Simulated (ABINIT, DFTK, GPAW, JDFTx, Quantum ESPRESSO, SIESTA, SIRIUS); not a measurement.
**NbB2: programs and potentials compared**

```
CELL_PARAMETERS angstrom
3.08600 0.00000 0.00000
-1.54300 2.67255 0.00000
0.00000 0.00000 3.30600
ATOMIC_POSITIONS crystal
Nb 0.00000 0.00000 0.00000
B 0.66667 0.33333 0.50000
B 0.33333 0.66667 0.50000
```

Alike in all runs: task single point; functional PBEsol; k mesh 10 × 10 × 8; occupations fermi-dirac, width 0.05 eV; no spin polarisation; no spin-orbit coupling. Pressure is positive in compression and, in plane waves, holds the error of the finite cutoff.

| program and potentials | plane-wave cutoff (eV) | notes | pressure (GPa) |
| --- | --- | --- | --- |
| DFTK, PseudoDojo SR PBEsol 0.4.1 standard (PBEsol) | 1116 | - | 0.97 |
| Quantum ESPRESSO, GBRV 1.5 PBEsol | 612 | - | 0.19 |
| JDFTx, PseudoDojo-SR-PBEsol-0.4.1-standard with smoothed tails | 1116 | - | 0.97 |
| SIESTA, files PseudoDojo sr-pbesol-0.4.1-standard, DZP (energy shift 0.003 Ry; two zetas on semicore shells) | - | atomic basis | 2.79 |
| GPAW, PAW data sets generated for this functional | 800 | - | -0.69 |
| ABINIT, PseudoDojo NC SR PBEsol v0.4.1 standard | 1116 | - | 0.97 |
| SIRIUS, PseudoDojo 0.4.1 PBEsol standard (scalar relativistic) | 1127 | - | 0.98 |

The pressure spans -0.69 (GPAW, PAW data sets generated for this functional) to 2.79 GPa (SIESTA, files PseudoDojo sr-pbesol-0.4.1-standard, DZP (energy shift 0.003 Ry; two zetas on semicore shells)). The pressure on the cell as given of SIESTA, files PseudoDojo sr-pbesol-0.4.1-standard, DZP (energy shift 0.003 Ry; two zetas on semicore shells); GPAW, PAW data sets generated for this functional lies far from the others; the cause wasn't traced. Rows in atomic bases carry the error of their basis and grid, which can be large.

Differences between rows come from potentials, basis sets and numerical settings, since the functional is the same but for its coding. Runs on potential files found faulty are left out.

Wall times with 3 atoms in the input: PBEsol single point in Quantum ESPRESSO, 8.7 s on 2 MPI ranks. The hosts were shared with other jobs. Quantum ESPRESSO was version 7.5.
